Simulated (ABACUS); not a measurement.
The system is ZnS.

```
CELL_PARAMETERS angstrom
0.00000 2.70200 2.70200
2.70200 0.00000 2.70200
2.70200 2.70200 0.00000
ATOMIC_POSITIONS crystal
Zn 0.75000 0.75000 0.75000
S 0.00000 0.00000 0.00000
```

Base run:

| Quantity | Value |
| --- | --- |
| Program | ABACUS 3.10.1 |
| Functional | PBEsol |
| Potentials or basis | PseudoDojo NC SR 0.4 PBEsol stringent |
| Cutoff | 1143 eV |
| Density cutoff | 4572 eV |
| Basis | plane waves |
| k mesh | 7 × 7 × 7 |
| Occupations | fermi-dirac, width 0.05 eV |
| Spin | no spin polarisation |

Its results: band gap on the k mesh 1.98 eV, direct.

Problem. The run is repeated on the same cell with these changes: functional from PBEsol to WC; potentials or basis from PseudoDojo NC SR 0.4 PBEsol stringent to PseudoDojo NC SR 0.4.1 PBE standard. What comes out?

Solution. Band gap on the k mesh 1.92 eV, direct.

Wall times with 2 atoms in the input: PBEsol band structure, 5.4 s on 4 MPI ranks of AMD EPYC 9R45 (Zen 5); WC band structure, 7.7 s on 4 MPI ranks of Intel Xeon Platinum 8488C (Sapphire Rapids). Each time covers all that its run computed. The hosts were shared with other jobs.
